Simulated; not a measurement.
Input of a run:

Contents of input.yaml:

```yaml
crystal:
  lattice:
    - [-2.01653965, 2.01653965, 6.71838265]
    - [2.01653965, -2.01653965, 6.71838265]
    - [2.01653965, 2.01653965, -6.71838265]
  atoms:
    - { symbol: Ir, position: [0.0, 0.0, 0.0] }
    - { symbol: Ba, position: [0.64509312, 0.64509312, 0.0] }
    - { symbol: Ba, position: [0.35490688, 0.35490688, 0.0] }
    - { symbol: O, position: [0.0, 0.5, 0.5] }
    - { symbol: O, position: [0.84579416, 0.84579416, 0.0] }
    - { symbol: O, position: [0.15420584, 0.15420584, 0.0] }
    - { symbol: O, position: [0.5, 0.0, 0.5] }
hamiltonian:
  xc: pbesol
  pseudopotentials: { kind: paw }
kpoints:
  mp_grid: { grid: [9, 9, 9] }
  band_path:
    path:
      - [[0.0, 0.0, 0.0], [0.0, 0.0, 0.5], [-0.0450457751, 0.0450457751, 0.5], [-0.2725228876, 0.2725228876, 0.2725228876], [0.0, 0.0, 0.0], [0.5, 0.5, -0.5], [0.2725228876, 0.7274771124, -0.2725228876], [0.0, 0.5, 0.0], [0.25, 0.25, 0.25], [0.5, 0.5, -0.0450457751], [0.5, 0.5, -0.5]]
      - [[0.0, 0.0, 0.5], [0.25, 0.25, 0.25]]
    npoints: 10
scf:
  occupations: { method: fermi_dirac, width: 0.05 }
  n_extra_bands: 17
output:
  forces: true
  stress: true
  eigenvalues: true
  fatbands: true
  write_density: true
  write_potential: true
  elf: true
  volumetric_format: npy
```

Potentials or basis: built-in PAW.

Launch:

```sh
$ dft run input.yaml --threads 4 --pin off --max-ram 11264MiB --backend cpu --events-out ev --progress --plain --runs-dir out
```

Question: Predict the band gap on the k mesh.

Answer: None (metal or under the smearing width).

Question: Predict the pressure.

Answer: -5.4 GPa.

Question: Predict the largest force.

Answer: 0.156 eV/Å.

Stress tensor (GPa, compression positive):
```
-5.24  0.00  0.00
 0.00 -5.24  0.00
 0.00  0.00 -5.66
```

Caveat: the pressure holds a Pulay correction of +0.5 GPa for the finite cutoff; spin-orbit coupling is left out, which moves the levels of the heavy elements; an odd number of electrons without spin polarisation forces a metal; a magnetic or distorted state may lie lower; the PAW data sets come from PBE, with cores solved anew for the run's functional, which leaves a small shift of forces and pressure.

Time and hardware: the PBEsol band structure behind this (7 atoms in its input) took 19 s of wall time on 4 threads of Arm Neoverse V1, with a peak memory of 0.73 GiB. The host was shared, and the program was a development build.
